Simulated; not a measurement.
A plane-wave DFT run (scalar-relativistic PAW potentials unless the input names others): input and command.

```yaml
crystal:
  lattice:
    - [3.1659064171, 0.0, 0.0]
    - [-1.5829532085, 2.7417553832, 0.0]
    - [0.0, 0.0, 5.3164627934]
  atoms:
    - { symbol: Zn, position: [0.6666666667, 0.3333333333, 0.505805654] }
    - { symbol: Zn, position: [0.3333333333, 0.6666666667, 0.005805654] }
    - { symbol: O, position: [0.6666666667, 0.3333333333, 0.874504346] }
    - { symbol: O, position: [0.3333333333, 0.6666666667, 0.374504346] }
basis:
  ecutwfc: 420
kpoints:
  mp_grid: { grid: [9, 9, 6] }
hamiltonian:
  xc: lda+u
scf:
  occupations: { method: gaussian, width: 0.02 }
  max_iter: 100
output:
  forces: true
  eigenvalues: true
  stress: true
```

```bash
dft run input.yaml --threads 1 --pin off --max-ram 2560MiB --backend cpu --events-out ev --progress --plain --runs-dir out
```

Problem. What will the program do with this input?

Solution. The program refuses it, because of an unknown functional (hamiltonian.xc: "pbesol" → "lda+u"). With the sound run's settings it is accepted.

Abridged log:
```
Error: YAML parse error: error: line 16 column 7: hamiltonian.xc: unknown variant `lda+u`, expected one of `lda`, `lda-pw`, `pw92`, `pbe`, `pbesol`, `rpbe`, `revpbe`, `blyp`, `pbe0`, `revpbe0`, `b3lyp`, `b3lyp5`, `hse06`, `wpbeh`, `hiss`, `lc_wpbe`, `cam_b3lyp`, `hf`, `r2scan`, `r2scanh`, `r2scan0`, `r2scan50`
  --> <input>:16:7
   |
14 |   mp_grid: { grid: [9, 9, 6] }
15 | hamiltonian:
16 |   xc: lda+u
   |       ^ hamiltonian.xc: unknown variant `lda+u`, expected one of `lda`, `lda-pw`, `pw92`, `pbe`, `pbesol`, `rpbe`, `revpbe`, `blyp`, `pbe0`, `revpbe0`, `b3lyp`, `b3lyp5`, `hse06`, `wpbeh`, `hiss`, `lc_wpbe`, `cam_b3lyp`, `hf`, `r2scan`, `r2scanh`, `r2scan0`, `r2scan50`
17 | scf:
18 |   occupations: { method: gaussian, width: 0.02 }
   |
```